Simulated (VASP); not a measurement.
Input of a VASP 6.6.1 run:

INCAR

```
SYSTEM = ZrSiS
PREC     = Accurate       ! precision mode
ENCUT    = 520            ! plane-wave cutoff, eV
EDIFF    = 1E-6           ! SCF threshold, eV
ISMEAR   = 1              ! smearing method
SIGMA    = 0.1            ! smearing width, eV
LREAL    = .False.        ! projectors in reciprocal space
LASPH    = .True.         ! aspherical terms in the spheres
NELM     = 80             ! most SCF steps
ALGO     = Normal         ! electronic algorithm
ISIF     = 2              ! what is computed and relaxed
LWAVE    = .False.        ! write WAVECAR
LCHARG   = .False.        ! write CHGCAR
LMAXMIX  = 4              ! l up to which the mixer works
GGA      = PE             ! functional
NBANDS   = 31             ! bands
ICORELEVEL= 1            
KPAR     = 2
```

File KPOINTS:

```
Automatic mesh
0
Gamma
  10 10 6
  0 0 0
```

POSCAR

```
ZrSiS                                   
1.0
    3.5510868192      0.0000000000      0.0000000000
    0.0000000000      3.5510868192      0.0000000000
    0.0000000000      0.0000000000      8.1507901708
  Zr              Si              S             
     2     2     2
Direct
     0.0000000000000000    0.5000000000000000    0.2687719349586999
     0.5000000000000000    0.0000000000000000    0.7312280650413001
     0.0000000000000000    0.0000000000000000    0.0000000000000000
     0.5000000000000000    0.5000000000000000    0.0000000000000000
     0.0000000000000000    0.5000000000000000    0.6219552443937175
     0.5000000000000000    0.0000000000000000    0.3780447556062825
```

The input KPOINTS_OPT:

```
explicit points
141
Reciprocal
 0.0000000000  0.0000000000  0.0000000000 1
 0.0000000000  0.0357142857  0.0000000000 1
 0.0000000000  0.0714285714  0.0000000000 1
 0.0000000000  0.1071428571  0.0000000000 1
 0.0000000000  0.1428571429  0.0000000000 1
 0.0000000000  0.1785714286  0.0000000000 1
[... 133 lines left out ...]
 0.0000000000  0.5000000000  0.0000000000 1
 0.0000000000  0.0000000000  0.5000000000 1
```

Potentials or basis: VASP PAW PBE potentials, release 64 (Zr_sv, Si, S).

Launch:

```console
$ cat potpaw_PBE.64/Zr_sv/POTCAR potpaw_PBE.64/Si/POTCAR potpaw_PBE.64/S/POTCAR > POTCAR
$ mpirun -np 2 vasp_std > vasp.out
```

Task: Estimate the pressure.

Result: 0.0 GPa.

Task: Estimate the largest force.

Result: 0.004 eV/Å.

Task: What does it give for the band gap along the path?

Result: None (metal or under the smearing width).

Forces in eV/Å, atoms in the order of the input:
```
Zr   0.000  0.000  0.004
Zr   0.000  0.000 -0.004
Si   0.000  0.000  0.000
Si   0.000  0.000  0.000
S    0.000  0.000  0.002
S    0.000  0.000 -0.002
```

Time and hardware: the PBE band structure behind this (6 atoms in its input) took 4.2 min (wall time) on 2 MPI ranks of Intel Xeon Platinum 8488C (Sapphire Rapids). The host was shared with other jobs.
